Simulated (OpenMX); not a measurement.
# Zr in OpenMX: reference runs

How does Zr come out in PBE? The cell is run as given.

All numbers are computed with OpenMX 3.8.5; they aren't measurements. Logs are shortened: lines on timing, memory, paths and dates and some standing lists are left out, and cuts for length are marked.

### 1 The cell of the first run

The cell holds a slab with vacuum, 5 atoms: a = 3.135 Å, b = 3.135 Å, c = 25.239 Å, α = 90.00°, β = 90.00°, γ = 109.47°.

The slab is cut from a database's or a generator's crystal, which needn't be the stable form of the element.

### 2 Single point, PBE (the (1 1 0) slab of Zr, cut from the database cell, not relaxed)

The input, Zr.dat:

```
System.CurrrentDirectory             ./
System.Name                          Zr
DATA.PATH                            ./DFT_DATA13
level.of.stdout                      1
level.of.fileout                     1
Species.Number                       2
<Definition.of.Atomic.Species
  Zr  Zr7.0-s3p2d2           Zr_PBE13
  E   H7.0-s2p1              E
Definition.of.Atomic.Species>

Atoms.Number                         7
Atoms.SpeciesAndCoordinates.Unit     FRAC
<Atoms.SpeciesAndCoordinates
    1  Zr    0.5000000000    0.5000000000    0.2971602629   6.000  6.000
    2  Zr    0.0000000000    0.0000000000    0.3985801315   6.000  6.000
    3  Zr    0.5000000000    0.5000000000    0.5000000000   6.000  6.000
    4  Zr    0.0000000000    0.0000000000    0.6014198685   6.000  6.000
    5  Zr    0.5000000000    0.5000000000    0.7028397371   6.000  6.000
    6  E     0.5000000000    0.5000000000    0.7900067475   0.000  0.000
    7  E     0.5000000000    0.5000000000    0.2099932525   0.000  0.000
Atoms.SpeciesAndCoordinates>

Atoms.UnitVectors.Unit               Ang
<Atoms.UnitVectors
     3.1350119617    0.0000000000    0.0000000000
    -1.0450039872    2.9557176230   -0.0000000000
     0.0000000000    0.0000000000   25.2389061916
Atoms.UnitVectors>

scf.XcType                           GGA-PBE
scf.SpinPolarization                 off
scf.ElectronicTemperature            580.226
scf.energycutoff                     400.0
scf.maxIter                          100
scf.EigenvalueSolver                 band
scf.Kgrid                            9 9 1
scf.Mixing.Type                      rmm-diisk
scf.Init.Mixing.Weight               0.05
scf.Min.Mixing.Weight                0.001
scf.Max.Mixing.Weight                0.3
scf.Mixing.History                   25
scf.Mixing.StartPulay                8
scf.criterion                        1.0e-8
MD.Type                              nomd
```

Potentials or basis: OpenMX 2013 PBE set, Zr7.0-s3p2d2, grid cutoff 400 Ry.

Started as:

```sh
> openmx Zr.dat -nt 1 > Zr.std
```

Zr.out:

```text
Required cutoff energy (Ryd) for 3D-grids = 400.0000
      Used cutoff energy (Ryd) for 3D-grids = 409.9975, 409.9975, 390.4843
  Num. of grids of a-, b-, and c-axes = 36, 36, 300

  Num.Grid1.    36
  Num.Grid2.    36
  Num.Grid3.   300

  Cell_Volume =   1578.225950032821 (Bohr^3)
  GridVol     =      0.004059223123 (Bohr^3)
  Cell vectors (bohr) of the grid cell (gtv)
    gtv_a =  0.164564266070,  0.000000000000,  0.000000000000
    gtv_b = -0.054854755355,  0.155152677975, -0.000000000000
    gtv_c =  0.000000000000,  0.000000000000,  0.158982056512
    |gtv_a| =  0.164564266070
    |gtv_b| =  0.164564266072
    |gtv_c| =  0.158982056512

***********************************************************

***********************************************************
                  SCF history at MD= 1
***********************************************************

   SCF=   1  NormRD=  1.000000000000  Uele= -59.367876356200
   SCF=   2  NormRD= 10.615827080868  Uele= -57.250995359511
   SCF=   3  NormRD= 10.531260913028  Uele= -57.255131486854
   SCF=   4  NormRD=  3.670503516223  Uele= -57.554771269942
   SCF=   5  NormRD=  0.985952225406  Uele= -57.688374448185
   SCF=   6  NormRD=  0.861652752080  Uele= -57.689404024098
   SCF=   7  NormRD=  0.496112474146  Uele= -57.645979335951
   SCF=   8  NormRD=  0.314067368503  Uele= -57.656847645793
   SCF=   9  NormRD=  5.543616309357  Uele= -58.318547114279
   SCF=  10  NormRD=  0.173422509890  Uele= -57.778773853881
[... 5 lines left out ...]
   SCF=  16  NormRD=  0.000855288888  Uele= -57.903056906775
   SCF=  17  NormRD=  0.000090193804  Uele= -57.902591980408
   SCF=  18  NormRD=  0.001027353149  Uele= -57.902573961339
   SCF=  19  NormRD=  0.000036340697  Uele= -57.902588463441
   SCF=  20  NormRD=  0.000003245951  Uele= -57.902592028348
   SCF=  21  NormRD=  0.000002763425  Uele= -57.902591481174
   SCF=  22  NormRD=  0.000000348705  Uele= -57.902591387304
   SCF=  23  NormRD=  0.000000178879  Uele= -57.902591200893
   SCF=  24  NormRD=  0.000000043605  Uele= -57.902591173138
   SCF=  25  NormRD=  0.000000018965  Uele= -57.902591168630

***********************************************************
        Total energy (Hartree) at MD = 1
***********************************************************

  Uele.        -57.902591168630

  Ukin.         72.531997077517
  UH0.       -2147.213989662845
  UH1.           0.011770971774
  Una.        -132.318464697339
  Unl.          40.720780421514
  Uxc0.        -19.108547189516
  Uxc1.        -19.108547189516
  Ucore.      1962.543312085743
  Uhub.          0.000000000000
  Ucs.           0.000000000000
  Uzs.           0.000000000000
  Uzo.           0.000000000000
  Uef.           0.000000000000
  UvdW           0.000000000000
  Utot.       -241.941688182668

  Note:
[... 19 lines left out ...]
  (see also PRB 72, 045121(2005) for the energy contributions)

  Chemical potential (Hartree)      -0.164307560638

***********************************************************
           Eigenvalues (Hartree) of SCF KS-eq.
***********************************************************

   Chemical Potential (Hatree) =  -0.16430756063839
   Number of States            =  59.99999999999998
   Eigenvalues
              Up-spin           Down-spin

   kloop=0
   k1=  -0.44444 k2=  -0.44445 k3=   0.00000

    1   -1.94985787892429  -1.94985787892429
    2   -1.94985691315969  -1.94985691315969
    3   -1.93675895309422  -1.93675895309422
    4   -1.93540983734988  -1.93540983734988
    5   -1.93414389782884  -1.93414389782884
    6   -1.16048255936797  -1.16048255936797
[... 30 lines left out ...]
   37   -0.05281226762697  -0.05281226762697
   38   -0.04816204727760  -0.04816204727760
   [... 67 higher levels ...]

   kloop=1
   k1=  -0.44444 k2=  -0.33333 k3=   0.00000

    1   -1.95019154284673  -1.95019154284673
    2   -1.95019141157296  -1.95019141157296
    3   -1.93684441756379  -1.93684441756379
    4   -1.93581669362571  -1.93581669362571
    5   -1.93479788866600  -1.93479788866600
    6   -1.15828990077444  -1.15828990077444
[... 30 lines left out ...]
   37   -0.05781419311172  -0.05781419311172
   38   -0.04901677070470  -0.04901677070470
   [... 67 higher levels ...]

   [... 38 further k-points ...]

   kloop=40
   k1=   0.00000 k2=  -0.00000 k3=   0.00000

    1   -1.95432074506359  -1.95432074506359
    2   -1.95431791554457  -1.95431791554457
    3   -1.94173909639910  -1.94173909639910
    4   -1.93984309686898  -1.93984309686898
    5   -1.93810106007484  -1.93810106007484
    6   -1.15737811893449  -1.15737811893449
[... 30 lines left out ...]
   37   -0.11492393967862  -0.11492393967862
   38   -0.09103464001736  -0.09103464001736
   [... 67 higher levels ...]

***********************************************************
                   Mulliken populations
***********************************************************

  Total spin moment (muB)   0.000000000

                    Up spin      Down spin     Sum           Diff
      1   Zr      5.973793084  5.973793084  11.947586169   0.000000000
      2   Zr      5.987996344  5.987996344  11.975992688   0.000000000
      3   Zr      6.001164273  6.001164273  12.002328545   0.000000000
      4   Zr      5.987996344  5.987996344  11.975992688   0.000000000
      5   Zr      5.973793085  5.973793085  11.947586171   0.000000000
      6    E      0.037628435  0.037628435   0.075256870   0.000000000
      7    E      0.037628435  0.037628435   0.075256870   0.000000000

 Sum of MulP: up   =    30.00000 down          =    30.00000
              total=    60.00000 ideal(neutral)=    60.00000

  Decomposed Mulliken populations

    1   Zr          Up spin      Down spin     Sum           Diff
            multiple
  s           0    1.001578038  1.001578038   2.003156076   0.000000000
   sum over m      1.001578038  1.001578038   2.003156076   0.000000000
  s           1    0.374627422  0.374627422   0.749254843   0.000000000
   sum over m      0.374627422  0.374627422   0.749254843   0.000000000
  s           2    0.001781052  0.001781052   0.003562105   0.000000000
   sum over m      0.001781052  0.001781052   0.003562105   0.000000000
   sum over m+mul  1.377986512  1.377986512   2.755973024   0.000000000
  px          0    1.000029606  1.000029606   2.000059213   0.000000000
  py          0    1.000091393  1.000091393   2.000182787   0.000000000
  pz          0    1.000911262  1.000911262   2.001822524   0.000000000
   sum over m      3.001032262  3.001032262   6.002064524   0.000000000
  px          1    0.076244023  0.076244023   0.152488046   0.000000000
  py          1    0.086595240  0.086595240   0.173190481   0.000000000
  pz          1    0.077928525  0.077928525   0.155857050   0.000000000
   sum over m      0.240767788  0.240767788   0.481535577   0.000000000
   sum over m+mul  3.241800050  3.241800050   6.483600100   0.000000000
  d3z^2-r^2   0    0.230645062  0.230645062   0.461290123   0.000000000
  dx^2-y^2    0    0.286746946  0.286746946   0.573493891   0.000000000
  dxy         0    0.294701462  0.294701462   0.589402925   0.000000000
  dxz         0    0.279187474  0.279187474   0.558374947   0.000000000
  dyz         0    0.272806543  0.272806543   0.545613086   0.000000000
   sum over m      1.364087486  1.364087486   2.728174972   0.000000000
  d3z^2-r^2   1   -0.002099757 -0.002099757  -0.004199515   0.000000000
  dx^2-y^2    1   -0.002590613 -0.002590613  -0.005181226   0.000000000
  dxy         1   -0.002876966 -0.002876966  -0.005753933   0.000000000
  dxz         1   -0.001749016 -0.001749016  -0.003498032   0.000000000
  dyz         1   -0.000764610 -0.000764610  -0.001529221   0.000000000
   sum over m     -0.010080964 -0.010080964  -0.020161927   0.000000000
   sum over m+mul  1.354006522  1.354006522   2.708013045   0.000000000
[... 129 lines left out ...]
    6    E          Up spin      Down spin     Sum           Diff
            multiple
  s           0    0.015814243  0.015814243   0.031628486   0.000000000
   sum over m      0.015814243  0.015814243   0.031628486   0.000000000
  s           1    0.008076852  0.008076852   0.016153705   0.000000000
   sum over m      0.008076852  0.008076852   0.016153705   0.000000000
   sum over m+mul  0.023891095  0.023891095   0.047782191   0.000000000
  px          0    0.008609297  0.008609297   0.017218594   0.000000000
  py          0    0.009094268  0.009094268   0.018188535   0.000000000
  pz          0   -0.003966225 -0.003966225  -0.007932450   0.000000000
   sum over m      0.013737340  0.013737340   0.027474679   0.000000000
   sum over m+mul  0.013737340  0.013737340   0.027474679   0.000000000

    7    E          Up spin      Down spin     Sum           Diff
            multiple
  s           0    0.015814243  0.015814243   0.031628486   0.000000000
   sum over m      0.015814243  0.015814243   0.031628486   0.000000000
  s           1    0.008076852  0.008076852   0.016153705   0.000000000
   sum over m      0.008076852  0.008076852   0.016153705   0.000000000
   sum over m+mul  0.023891095  0.023891095   0.047782190   0.000000000
  px          0    0.008609297  0.008609297   0.017218594   0.000000000
  py          0    0.009094267  0.009094267   0.018188535   0.000000000
  pz          0   -0.003966225 -0.003966225  -0.007932450   0.000000000
   sum over m      0.013737340  0.013737340   0.027474679   0.000000000
   sum over m+mul  0.013737340  0.013737340   0.027474679   0.000000000

***********************************************************
       xyz-coordinates (Ang) and forces (Hartree/Bohr)
***********************************************************

<coordinates.forces
  7
    1    Zr     1.04500   1.47786   7.50000   0.000000000007 -0.000000000006  0.010467061816
    2    Zr     0.00000   0.00000  10.05973   0.000000000006  0.000000000004 -0.009253261725
    3    Zr     1.04500   1.47786  12.61945  -0.000000000001  0.000000000003  0.000000000162
    4    Zr     0.00000   0.00000  15.17918   0.000000000006  0.000000000004  0.009253261496
    5    Zr     1.04500   1.47786  17.73891   0.000000000007 -0.000000000006 -0.010467061893
    6     E     1.04500   1.47786  19.93891  -0.000000000011  0.000000000001  0.000351635592
    7     E     1.04500   1.47786   5.30000  -0.000000000011  0.000000000001 -0.000351635590
coordinates.forces>

***********************************************************
       Fractional coordinates of the final structure
***********************************************************

     1     Zr     0.50000000000000   0.50000000000000   0.29716026290000
     2     Zr     0.00000000000000   0.00000000000000   0.39858013150000
     3     Zr     0.50000000000000   0.50000000000000   0.50000000000000
     4     Zr     0.00000000000000   0.00000000000000   0.60141986850000
     5     Zr     0.50000000000000   0.50000000000000   0.70283973710000
     6      E     0.50000000000000   0.50000000000000   0.79000674750000
     7      E     0.50000000000000   0.50000000000000   0.20999325250000
```

Run time: 3 min. Hardware: 1 thread of Arm Neoverse V1, shared host; peak memory 1.5 GiB.

Results:

```
Free energy            : -6583.6644 eV
Largest force          : 0.538 eV/Å
Band gap on the k mesh : none (metal or under the smearing width)
Work function          : 3.61 eV
```

Forces on the atoms (eV/Å):
```
Zr   0.000  0.000  0.538
Zr   0.000  0.000 -0.476
Zr   0.000  0.000  0.000
Zr   0.000  0.000  0.476
Zr   0.000  0.000 -0.538
```

Caveat: the basis of atomic orbitals isn't converged, which shifts pressures, moduli and gaps.
